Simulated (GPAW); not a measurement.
Runs of GPAW 26.7.0 on W. Symmetry: Im-3m, No. 229, cubic system. The conventional cell has a = 3.165 Å, b = 3.165 Å, c = 3.165 Å, α = 90.00°, β = 90.00°, γ = 90.00°. Around W (site symmetry m-3m) lie 8 W at 2.74 Å. 

| level | gap on the mesh (eV) | pressure (GPa) | relaxed volume (Å³/atom) |
| --- | --- | --- | --- |
| PBEsol+D3(BJ)+ATM | none | -0.1 | 15.39 |
| PBEsol | none | 0.0 | 15.68 |
| PBEsol+D3 | none | -0.1 | 15.36 |
| PBEsol+D3(BJ) | none | -0.1 | (b) |
| PBEsol+D4 | none | 0.0 | (a) |

Alike in all rows: task relaxation of cell and atoms; potentials or basis PAW data sets generated in the run's folder for this functional, pw; no spin polarisation; cell relaxed; k mesh 12 × 12 × 12; cutoff (eV) 600; smearing fermi-dirac 0.05 eV.

Task: Fill in the values left out.

Result: (a) 15.49; (b) 15.31.

Caveats: the real-space grid changes only in steps as the cell moves; pairwise dispersion overbinds metals, which lowers pressure and volume (some runs).

A k mesh can miss the band edges, and the runs leave out spin-orbit coupling on W.

A gap of «none» marks a metal or a gap under the smearing width.

Time and hardware: 5 timed runs behind this took 23 to 27 s of wall time each (median 25 s), on one thread of Arm Neoverse V2. Of these: PBEsol cell relaxation, 23 s; PBEsol+D3 cell relaxation, 24 s; PBEsol+D3(BJ) cell relaxation, 25 s; PBEsol+D4 cell relaxation, 27 s. This isn't a like-for-like benchmark. The hosts were shared with other jobs.
